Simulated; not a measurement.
Write the native input for the program that does the following.

```yaml
Task: phonons
Functional: PBE
Potentials_or_basis: built-in PAW
Cutoff: "420 eV (not typed: the program's choice for these potentials)"
k_mesh: 7 × 7 × 7
Occupations: fermi-dirac, width 0.05 eV
Spin: no spin polarisation
```

Crystal: GaAs.

```
As Ga
1.0
    -2.47805    2.63170    1.48483
     2.47805   -2.63170    1.48483
     2.47805    2.63170   -1.48483
As Ga
1 1
Direct
  0.95242 0.95242 0.00000
  0.60206 0.10206 0.50000
```

Measurements of this composition are mostly on another form, of space group No. 216.

One way to write it, as run:

input.yaml

```yaml
crystal:
  lattice:
    - [-2.47805, 2.631704, 1.484833]
    - [2.47805, -2.631704, 1.484833]
    - [2.47805, 2.631704, -1.484833]
  atoms:
    - { symbol: As, position: [0.952416, 0.952416, 0.0] }
    - { symbol: Ga, position: [0.602063, 0.102063, 0.5] }
hamiltonian:
  xc: pbe
  pseudopotentials: { kind: paw }
kpoints:
  mp_grid: { grid: [7, 7, 7] }
scf:
  occupations: { method: fermi_dirac, width: 0.05 }
phonons:
  method: dfpt
```

Potentials or basis: built-in PAW.

Command:

```bash
$ dft run input.yaml --threads 2 --pin off --max-ram 5632MiB --backend cpu --events-out ev --progress --plain --runs-dir out
```

It gave:

```
Band gap on the k mesh        : none (metal or under the smearing width)
Highest phonon frequency at Γ : 163 cm⁻¹
```

It took 21 s on 2 threads of Arm Neoverse V1 (shared host), peak memory 0.47 GiB.
